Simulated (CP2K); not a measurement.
# VO2 (P4_2/mnm) in CP2K: a series of runs

The runs below take VO2 through band structure, with LDA, r2SCAN.

Program: CP2K 2026.2. These are calculated values, not measurements. Logs are shortened: lines on timing, memory, paths and dates and some standing lists are left out, and cuts for length are marked.

## (1) Starting point

It takes space group P4_2/mnm (No. 136, tetragonal). The conventional cell has a = 4.507 Å, b = 4.507 Å, c = 3.044 Å, α = 90.00°, β = 90.00°, γ = 90.00°. Around V (site symmetry mmm) lie 6 O at 1.91 to 1.99 Å. O (site symmetry m2m) is surrounded by 3 V at 1.91 to 1.99 Å.

The cell is a database's computed one.

## (2) Band structure, LDA, collinear spin, ferromagnetic start

The input, vo2_bands.inp:

```
&GLOBAL
  PROJECT vo2_bands
  RUN_TYPE ENERGY_FORCE
  PRINT_LEVEL LOW
&END GLOBAL
&FORCE_EVAL
  METHOD QS
  STRESS_TENSOR ANALYTICAL
  &DFT
    BASIS_SET_FILE_NAME BASIS_MOLOPT_UZH
    POTENTIAL_FILE_NAME GTH_POTENTIALS
    UKS T
    MULTIPLICITY 5
    &MGRID
      CUTOFF 600
      REL_CUTOFF 60
      NGRIDS 5
    &END MGRID
    &QS
      METHOD GPW
      EPS_DEFAULT 1.0E-9
    &END QS
    &KPOINTS
      SCHEME MONKHORST-PACK 6 6 9
      GAMMA_CENTERED T
      SYMMETRY T
      SYMMETRY_BACKEND SPGLIB
    &END KPOINTS
    &SCF
      SCF_GUESS ATOMIC
      EPS_SCF 1.0E-6
      MAX_SCF 150
      ADDED_MOS 24 28
      CHOLESKY OFF
      EPS_EIGVAL 1.0E-7
      &DIAGONALIZATION ON
        ALGORITHM STANDARD
      &END DIAGONALIZATION
      &MIXING ON
        METHOD BROYDEN_MIXING
        ALPHA 0.2
        BETA 1.5
        NBUFFER 10
      &END MIXING
      &SMEAR ON
        METHOD FERMI_DIRAC
        ELECTRONIC_TEMPERATURE [K] 116.045
      &END SMEAR
    &END SCF
    &XC
      &XC_FUNCTIONAL
        &LDA_X
        &END LDA_X
        &LDA_C_PW
        &END LDA_C_PW
      &END XC_FUNCTIONAL
    &END XC
    &PRINT
      &KPOINTS ON
      &END KPOINTS
      &MULLIKEN ON
      &END MULLIKEN
      &MO ON
        ENERGIES T
        OCCUPATION_NUMBERS T
        &EACH
          QS_SCF 0
        &END EACH
        ADD_LAST NUMERIC
      &END MO
      &BAND_STRUCTURE
        FILE_NAME bands.bs
        ADDED_MOS 2
        &KPOINT_SET
          UNITS B_VECTOR
          NPOINTS 8
          SPECIAL_POINT GAMMA 0.00000000 0.00000000 0.00000000
          SPECIAL_POINT X 0.00000000 0.50000000 0.00000000
          SPECIAL_POINT M 0.50000000 0.50000000 0.00000000
          SPECIAL_POINT GAMMA 0.00000000 0.00000000 0.00000000
          SPECIAL_POINT Z 0.00000000 0.00000000 0.50000000
          SPECIAL_POINT R 0.00000000 0.50000000 0.50000000
          SPECIAL_POINT A 0.50000000 0.50000000 0.50000000
          SPECIAL_POINT Z 0.00000000 0.00000000 0.50000000
        &END KPOINT_SET
        &KPOINT_SET
          UNITS B_VECTOR
          NPOINTS 8
          SPECIAL_POINT X 0.00000000 0.50000000 0.00000000
          SPECIAL_POINT R 0.00000000 0.50000000 0.50000000
        &END KPOINT_SET
        &KPOINT_SET
          UNITS B_VECTOR
          NPOINTS 8
          SPECIAL_POINT M 0.50000000 0.50000000 0.00000000
          SPECIAL_POINT A 0.50000000 0.50000000 0.50000000
        &END KPOINT_SET
      &END BAND_STRUCTURE
    &END PRINT
  &END DFT
  &SUBSYS
    &CELL
      ABC 4.5072020454 4.5072020454 3.0444500000
      ALPHA_BETA_GAMMA 90.0000000000 90.0000000000 90.0000000000
      PERIODIC XYZ
    &END CELL
    &COORD
      SCALED
      V   0.5000000000 0.5000000000 0.5000000000
      V   0.0000000000 0.0000000000 0.0000000000
      O   0.2003580000 0.7996420000 0.5000000000
      O   0.7996420000 0.2003580000 0.5000000000
      O   0.7003580000 0.7003580000 0.0000000000
      O   0.2996420000 0.2996420000 0.0000000000
    &END COORD
    &KIND V
      BASIS_SET TZVP-MOLOPT-PBE-GTH-q13
      POTENTIAL GTH-PADE-q13
      MAGNETIZATION 2.0
    &END KIND
    &KIND O
      BASIS_SET TZVP-MOLOPT-PBE-GTH-q6
      POTENTIAL GTH-PADE-q6
    &END KIND
    &PRINT
      &ATOMIC_COORDINATES ON
      &END ATOMIC_COORDINATES
      &CELL ON
      &END CELL
    &END PRINT
  &END SUBSYS
  &PRINT
    &FORCES ON
    &END FORCES
    &STRESS_TENSOR ON
    &END STRESS_TENSOR
  &END PRINT
&END FORCE_EVAL
```

Potentials or basis: GTH_POTENTIALS V GTH-PADE-q13, O GTH-PADE-q6; TZVP-MOLOPT-PBE-GTH basis.

The run is started by

```console
$ OMP_NUM_THREADS=2 cp2k.psmp -i vo2_bands.inp -o vo2_bands.out
```

vo2_bands.out:

```text

 CP2K| version string:                                       CP2K version 2026.2
 CP2K| Input file name                                             vo2_bands.inp

 GLOBAL| Force Environment number                                              1
 GLOBAL| Basis set file name                                    BASIS_MOLOPT_UZH
 GLOBAL| Potential file name                                      GTH_POTENTIALS
 GLOBAL| MM Potential file name                                     MM_POTENTIAL
 GLOBAL| Coordinate file name                                      __STD_INPUT__
 GLOBAL| Method name                                                        CP2K
 GLOBAL| Project name                                                  vo2_bands
 GLOBAL| Run type                                                   ENERGY_FORCE
 GLOBAL| FFT library                                                       FFTW3
[... 5 lines left out ...]
 GLOBAL| Global print level                                                  LOW
 GLOBAL| Total number of message passing processes                             1
 GLOBAL| Number of threads for this process                                    2
 GLOBAL| CPU model name                                                  UNKNOWN

 CELL| Volume [angstrom^3]:                                            61.847607
 CELL| Vector a [angstrom]:       4.507     0.000     0.000   |a| =     4.507202
 CELL| Vector b [angstrom]:       0.000     4.507     0.000   |b| =     4.507202
 CELL| Vector c [angstrom]:       0.000     0.000     3.044   |c| =     3.044450
 CELL| Angle (b,c), alpha [degree]:                                    90.000000
 CELL| Angle (a,c), beta  [degree]:                                    90.000000
 CELL| Angle (a,b), gamma [degree]:                                    90.000000
 CELL| Numerically orthorhombic:                                             YES
 CELL| Periodicity                                                           XYZ

 CELL_REF| Volume [angstrom^3]:                                        61.847607
 CELL_REF| Vector a [angstrom     4.507     0.000     0.000   |a| =     4.507202
 CELL_REF| Vector b [angstrom     0.000     4.507     0.000   |b| =     4.507202
 CELL_REF| Vector c [angstrom     0.000     0.000     3.044   |c| =     3.044450
 CELL_REF| Angle (b,c), alpha [degree]:                                90.000000
 CELL_REF| Angle (a,c), beta  [degree]:                                90.000000
 CELL_REF| Angle (a,b), gamma [degree]:                                90.000000
 CELL_REF| Numerically orthorhombic:                                         YES
 CELL_REF| Periodicity                                                       XYZ

[... 8 lines left out ...]
 TOTAL NUMBERS AND MAXIMUM NUMBERS

  Total number of            - Atomic kinds:                                   2
                             - Atoms:                                          6
                             - Shell sets:                                     6
                             - Shells:                                        50
                             - Primitive Cartesian functions:                 32
                             - Cartesian basis functions:                    154
                             - Spherical basis functions:                    138

  Maximum angular momentum of- Orbital basis functions:                        3
                             - Local part of the GTH pseudopotential:          2
                             - Non-local part of the GTH pseudopotential:      3

 MODULE QUICKSTEP: ATOMIC COORDINATES IN ANGSTROM

   Atom Kind Element         X             Y             Z       Z(eff)     Mass
      1    1 V    23      2.253601      2.253601      1.522225  13.0000  50.9415
      2    1 V    23      0.000000      0.000000      0.000000  13.0000  50.9415
      3    2 O     8      0.903054      3.604148      1.522225   6.0000  15.9994
      4    2 O     8      3.604148      0.903054      1.522225   6.0000  15.9994
      5    2 O     8      3.156655      3.156655      0.000000   6.0000  15.9994
      6    2 O     8      1.350547      1.350547      0.000000   6.0000  15.9994

 SCF PARAMETERS         Density guess:                                    ATOMIC
                        --------------------------------------------------------
                        max_scf:                                             150
                        max_scf_history:                                       0
                        max_diis:                                              4
[... 5 lines left out ...]
                        --------------------------------------------------------
                        level_shift [a.u.]:                             0.000000
                        added MOs                                        24   28
                        --------------------------------------------------------
[... 94 lines left out ...]
     8 Broy./Diag. 0.20E+00   12.2     0.00269254      -207.2055475106 -1.72E-02
     9 Broy./Diag. 0.20E+00   12.4     0.00956124      -207.2630336775 -5.75E-02
    10 Broy./Diag. 0.20E+00   12.4     0.00353875      -207.3571531242 -9.41E-02
    11 Broy./Diag. 0.20E+00   11.7     0.00207251      -207.3867073877 -2.96E-02
[... 70 lines left out ...]
    82 Broy./Diag. 0.20E+00   11.7     0.00000635      -207.3483861539  5.68E-06
    83 Broy./Diag. 0.20E+00   11.6     0.00001554      -207.3483846648  1.49E-06
    84 Broy./Diag. 0.20E+00   11.6     0.00000281      -207.3484024383 -1.78E-05
    85 Broy./Diag. 0.20E+00   11.6     0.00002795      -207.3483900113  1.24E-05
    86 Broy./Diag. 0.20E+00   11.5     0.00001823      -207.3483692952  2.07E-05
    87 Broy./Diag. 0.20E+00   11.5     0.00002047      -207.3483791120 -9.82E-06
    88 Broy./Diag. 0.20E+00   11.7     0.00001076      -207.3483898543 -1.07E-05
    89 Broy./Diag. 0.20E+00   11.5     0.00000340      -207.3483717299  1.81E-05
    90 Broy./Diag. 0.20E+00   11.5     0.00000128      -207.3483564692  1.53E-05
    91 Broy./Diag. 0.20E+00   11.6     0.00000033      -207.3483503665  6.10E-06

  *** SCF run converged in    91 steps ***

  Electronic density on regular grids:        -49.9999999941        0.0000000059
  Core density on regular grids:               49.9999999859       -0.0000000141
  Total charge density on r-space grids:       -0.0000000082
  Total charge density g-space grids:          -0.0000000082

  Overlap energy of the core charge distribution:               0.00000000000009
  Self energy of the core charge distribution:               -418.30920949822638
  Core Hamiltonian energy:                                    112.61245626395416
  Hartree energy:                                             128.94236598177829
  Exchange-correlation energy:                                -30.59392072955508
  Electronic entropic energy:                                  -0.00004238450728
  Fermi energy:                                                 0.28279656703668

  Total energy:                                              -207.34835036645725
  Total energy (extrapolated to T->0):                       -207.34832917420363

 MO| ALPHA EIGENVALUES AND OCCUPATION NUMBERS FOR K POINT 1
 MO|
 MO|  Index      Eigenvalue [a.u.]        Eigenvalue [eV]             Occupation
 MO|      1              -2.172054             -59.104586               1.000000
 MO|      2              -2.172041             -59.104237               1.000000
 MO|      3              -1.161597             -31.608662               1.000000
 MO|      4              -1.161503             -31.606098               1.000000
 MO|      5              -1.154337             -31.411117               1.000000
 MO|      6              -1.154164             -31.406399               1.000000
[... 790 lines left out ...]
 MO|     50               1.235367              33.616051               0.000000
 MO|     51               1.265464              34.435035               0.000000
 MO| Sum:                                                              24.000000
 MO| E(Fermi):            0.282797 a.u.          7.695286 eV
 MO| Band gap:            0.014668 a.u.          0.399134 eV

 [... the levels of further k-points ...]

  Integrated spin density:                                          1.9999999988
  Integrated absolute spin density:                                 2.5526144269

 !-----------------------------------------------------------------------------!
                     Mulliken Population Analysis

 #  Atom  Element  Kind  Atomic population (alpha,beta) Net charge  Spin moment
       1     V        1         6.592409     5.400571     1.007020     1.191837
       2     V        1         6.592432     5.400562     1.007005     1.191870
       3     O        2         3.203789     3.299716    -0.503505    -0.095928
       4     O        2         3.203789     3.299716    -0.503505    -0.095928
       5     O        2         3.203791     3.299717    -0.503508    -0.095926
       6     O        2         3.203791     3.299717    -0.503508    -0.095926
 # Total charge and spin       26.000000    24.000000     0.000000     2.000000

 !-----------------------------------------------------------------------------!

 KPOINTS| Band Structure Calculation
 KPOINTS| Number of k-point sets                                               3
 KPOINTS| Number of added MOs/bands                                            2
 KPOINTS| Number of k-points in set    1                                      57
 KPOINTS| In units of b-vector [2pi/Bohr]
 KPOINTS| Special point     1       GAMMA     0.000000     0.000000     0.000000
 KPOINTS| Special point     2           X     0.000000     0.500000     0.000000
 KPOINTS| Special point     3           M     0.500000     0.500000     0.000000
 KPOINTS| Special point     4       GAMMA     0.000000     0.000000     0.000000
 KPOINTS| Special point     5           Z     0.000000     0.000000     0.500000
 KPOINTS| Special point     6           R     0.000000     0.500000     0.500000
 KPOINTS| Special point     7           A     0.500000     0.500000     0.500000
 KPOINTS| Special point     8           Z     0.000000     0.000000     0.500000
 KPOINTS| Number of k-points in set    2                                       9
 KPOINTS| In units of b-vector [2pi/Bohr]
 KPOINTS| Special point     1           X     0.000000     0.500000     0.000000
 KPOINTS| Special point     2           R     0.000000     0.500000     0.500000
 KPOINTS| Number of k-points in set    3                                       9
 KPOINTS| In units of b-vector [2pi/Bohr]
 KPOINTS| Special point     1           M     0.500000     0.500000     0.000000
 KPOINTS| Special point     2           A     0.500000     0.500000     0.500000

 ENERGY| Total FORCE_EVAL ( QS ) energy [hartree]           -207.348356017670795

 FORCES| Atomic forces [hartree/bohr]
 FORCES|   Atom     x               y               z               |f|
 FORCES|      1  1.74677703E-09  6.87650410E-09 -5.29029253E-11   7.09509248E-09
 FORCES|      2  3.26659457E-09  2.92264204E-09  5.34314766E-09   6.91098427E-09
 FORCES|      3 -3.97189308E-03  3.97189313E-03 -4.07388370E-11   5.61710510E-03
 FORCES|      4  3.97189549E-03 -3.97189544E-03 -4.12792528E-11   5.61710843E-03
 FORCES|      5 -3.99687027E-03 -3.99687031E-03  2.22237842E-09   5.65242817E-03
 FORCES|      6  3.99687259E-03  3.99687255E-03  2.21854668E-09   5.65243139E-03
 FORCES| Sum     9.73425652E-09  9.74116313E-09  9.64915174E-09
 FORCES| Total atomic force                                       1.68152353E-08

 STRESS| Analytical stress tensor [bar]
 STRESS|                        x                   y                   z
 STRESS|      x       -1.56744717837E+05   1.76911940184E-01   1.50181176462E-03
 STRESS|      y        1.76911940184E-01  -1.56744717838E+05   1.50481482776E-03
 STRESS|      z        1.50181176462E-03   1.50481482776E-03  -3.70772881585E+05
 STRESS| 1/3 Trace                                            -2.28087439087E+05
 STRESS| Determinant                                          -9.10948428632E+15

 STRESS| Eigenvectors and eigenvalues of the analytical stress tensor [bar]
 STRESS|                        1                   2                   3
 STRESS| Eigenvalues  -3.70772881585E+05  -1.56744894750E+05  -1.56744540926E+05
 STRESS|      x          -0.000000007017     -0.707106460853      0.707107101520
 STRESS|      y          -0.000000007031      0.707107101520      0.707106460853
 STRESS|      z           1.000000000000      0.000000000010      0.000000009933
```

It took 18 min on 2 threads of Arm Neoverse N1, shared host; peak memory 0.81 GiB.

Results:

| Quantity | Value |
| --- | --- |
| Free energy | -5642.2357 eV |
| Pressure | -22.8 GPa |
| Largest force | 0.291 eV/Å |
| Net moment | 2.00 μB per cell |
| Absolute moment | 2.55 μB per cell |
| Site moments | V +1.19; O -0.10 μB |
| Mulliken charges | V +1.01; O -0.50 e |

Forces on the atoms (eV/Å):
```
V    0.000  0.000  0.000
V    0.000  0.000  0.000
O   -0.204  0.204  0.000
O    0.204 -0.204  0.000
O   -0.206 -0.206  0.000
O    0.206  0.206  0.000
```

Stress tensor (GPa, compression positive):
```
-15.67   0.00   0.00
  0.00 -15.67   0.00
  0.00   0.00 -37.08
```

Caveat: Mulliken charges move with the basis; the basis of atomic orbitals isn't converged, which shifts pressures, moduli and gaps.

(Continued in part 2 of 2.)
